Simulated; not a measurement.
GdPd (Cmcm); U = 7 eV on Gd f.

```
Gd Pd
1.0
     1.86800   -5.27500    0.00000
     1.86800    5.27500    0.00000
     0.00000    0.00000    4.54800
Gd Pd
2 2
Direct
  0.86000 0.14000 0.25000
  0.14000 0.86000 0.75000
  0.58500 0.41500 0.25000
  0.41500 0.58500 0.75000
```

Geometry: a structure as deposited in COD; nothing is relaxed.

Functional, mesh and filling: PBE, 8×8×7 k mesh, Fermi–Dirac smearing of 0.05 eV. LAPW is all-electron LAPW. Site moments are integrated in spheres about the atoms. Start moments (μB): Gd1 7, Gd2 7. DFT+U (Dudarev's form): U = 7.0 eV on Gd f.

The self-consistent cycle went as follows.

| iteration | Harris–Foulkes energy less the last (meV) | density residual (eV) | M (μB) | ∫|m| (μB) |
| --- | --- | --- | --- | --- |
| 1 | -5560.298 | 1.4e+01 | 14.4667 | 14.8893 |
| 2 | -1752.083 | 1.7e+00 | 14.5310 | 14.5846 |
| 3 | 14.222 | 1.9e-01 | 14.5477 | 14.6641 |
| 4 | 8.695 | 3.3e-02 | 14.6339 | 14.7993 |
| 5 | -10.223 | 3.0e-02 | 14.6729 | 14.8583 |
| 6 | -0.572 | 1.5e-03 | 14.7002 | 14.8911 |
| 7 | 0.065 | 2.8e-04 | 14.7062 | 14.8994 |
| 8 | 0.008 | 7.6e-05 | 14.7098 | 14.9055 |
| 9 | -0.029 | 8.6e-05 | 14.7110 | 14.9076 |
| 10 | -0.001 | 8.9e-06 | 14.7112 | 14.9075 |
| 11 | 0.000 | 1.0e-07 | 14.7106 | 14.9065 |
| 12 | 0.000 | 7.7e-08 | 14.7105 | 14.9063 |
| 13 | 0.000 | 2.0e-08 | 14.7105 | 14.9063 |

Site moments (μB): Gd1 7.18, Gd2 7.18, Pd3 -0.01, Pd4 -0.01. Cell moment 14.71 μB.

Spin–orbit coupling is left out although heavy atoms are present. With open f shells a run can end in a state that isn't the lowest. None of this fixes the real material's magnetic order: only patterns that fit the cell were computed, without spin fluctuations and on one mesh and smearing, with a functional that can overstate moments.

Cost: the run behind this (4 atoms in its input) took 4.1 min on 2 threads of Arm Neoverse V1, with a peak memory of 2.1 GiB. Launch command: `dft run input.yaml --threads 2 --pin off --max-ram 6144MiB --backend cpu --events-out ev --progress --plain --runs-dir out`. The host was shared, and the program was a development build.
